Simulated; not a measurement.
PtGe2: pressure against volume

PtGe2, Pnnm, a = 5.775 Å, b = 6.209 Å, c = 2.919 Å. The structure is a COD entry; whether it is the stable form wasn't checked. The program: PBEsol, PAW, 420 eV, Γ-centred 6×6×12 mesh on 6 atoms, Gaussian smearing 0.10 eV; no spin polarisation. Shape and atoms are relaxed at each volume; pressure is positive in compression.

```
V (Å³/atom) P (GPa)
     16.401     9.15
     16.924     4.08
     17.447     0.00
     17.971    -3.31
     18.494        ?
```

Question: Take V0 = 17.447 Å³/atom, fit the third-order Birch–Murnaghan form to the other rows, and predict the missing pressure.

Answer: With the Eulerian strain f = ½[(V0/V)^(2/3) − 1] and y = P/[3f(1 + 2f)^(5/2)], the form is the line y = B0 + 1.5 B0 (B0′ − 4) f. Rows (f, y): 0.02104, 130.8; 0.01025, 126.1; -0.00977, 118.6. Means f = 0.007173, y = 125.17; Σ(Δf)² = 0.0004888, ΣΔfΔy = 0.1922; the slope is their ratio. y = 122.3 + 393.3 f GPa, so B0 = 122.3 GPa and B0′ = 4 + 2 × (393.3)/(3 × 122.3) = 6.14. At V = 18.494, f = -0.01905, y = 114.81 and P = -5.95 GPa. The run gave -5.73 GPa, so the fit is 0.22 GPa too low, 1.5 % of the span of the series, against an rms of 0.009 GPa on the fitted rows. The row lies outside the fitted range. The records show no cause, and too few rows are left to test a further term.

Spin–orbit coupling is left out, which can shift energies with elements as heavy as these.

Cost: 5 runs of about 14 core-minutes in all, on Arm Neoverse V2 (shared hosts).